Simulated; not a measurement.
## Thermal properties of CrB2 from its phonons

The calculation used DFT PBE, scalar-relativistic, plane waves, PAW. Cutoff 420 eV, 18×18×16 k-points (Γ-centred), Gaussian smearing of 0.20 eV. Collinear spin, site moments 1.0, 0.0, 0.0 μB. Phonons by linear response, acoustic sum rule imposed.

The cell, relaxed at this level:
Space group P6/mmm (No. 191). a = 2.961 Å, b = 2.961 Å, c = 3.025 Å, α = 90.00°, β = 90.00°, γ = 120.00°
```json
{"atom": "Cr", "site": "1a", "symmetry": "6/mmm", "x": "0.0000", "y": "0.0000", "z": "0.0000"}
{"atom": "B", "site": "2d", "symmetry": "-6m2", "x": "0.3333", "y": "0.6667", "z": "0.5000"}
```

It was relaxed at this level from a cell as deposited in COD. In a metal, frequencies and elastic constants depend on the k mesh and the smearing, soft modes and shear constants most. The q mesh is coarse, so values between its points are rough.

Force constants from linear response on a 3×3×2 q mesh, interpolated to a fine mesh.

Phonon density of states, in bins of 20 cm⁻¹:
bin centre (cm⁻¹), share of modes (%) and a bar:
```
       10        0.0
       30        0.0
       50        0.1
       70        0.1
       90        0.2 #
      110        0.5 #
      130        0.8 ##
      150        1.9 #####
      170        6.7 #################
      190       11.7 ##############################
      210        8.3 #####################
      230        2.6 #######
      250        0.3 #
      270        0.1
      290        0.0
      310        0.0
      330        0.0
      350        0.0
      370        0.0
      390        0.1
      410        1.2 ###
      430        3.4 #########
      450        4.9 #############
      470        8.4 #####################
      490        9.0 #######################
      510        5.2 #############
      530        2.2 ######
      550        1.1 ###
      570        0.7 ##
      590        0.5 #
      610        0.5 #
      630        0.5 #
      650        0.6 ##
      670        0.7 ##
      690        0.8 ##
      710        1.0 ##
      730        1.2 ###
      750        2.1 #####
      770        0.5 #
      790        0.2 #
      810        0.5 #
      830        0.9 ##
      850        1.5 ####
      870        1.8 #####
      890        1.9 #####
      910        2.6 #######
      930       10.2 ##########################
      950        2.0 #####
      970        0.5 #
      990        0.0
```

Task: How much zero-point energy does an atom carry?

Result: 92.3 meV.

Task: How large are the vibrational entropy and heat capacity at 300 K?

Result: S = 1.63 k_B and C_V = 1.92 k_B per atom, 64 % of the Dulong–Petit value.

Task: Tabulate them against temperature.

Result:
| T (K) | F_vib (meV/atom) | S (k_B/atom) | C_V (k_B/atom) |
| --- | --- | --- | --- |
| 100 | 91.6 | 0.29 | 0.62 |
| 200 | 86.2 | 0.96 | 1.38 |
| 300 | 75.0 | 1.63 | 1.92 |
| 400 | 58.3 | 2.23 | 2.26 |
| 500 | 36.8 | 2.76 | 2.47 |
| 600 | 10.9 | 3.22 | 2.61 |
| 700 | -18.7 | 3.63 | 2.70 |
| 800 | -51.6 | 4.00 | 2.76 |
| 900 | -87.5 | 4.33 | 2.81 |
| 1000 | -126.1 | 4.63 | 2.84 |

Time and hardware: the PBE phonon run behind this took 64 min on one thread of Intel Xeon at 2.7 GHz, with a peak memory of 2 GiB. Command: `dft run input.yaml --threads 1 --pin off --max-ram 2560MiB --backend cpu --events-out ev --progress --plain --runs-dir out`. The host was shared, and the program was a development build.
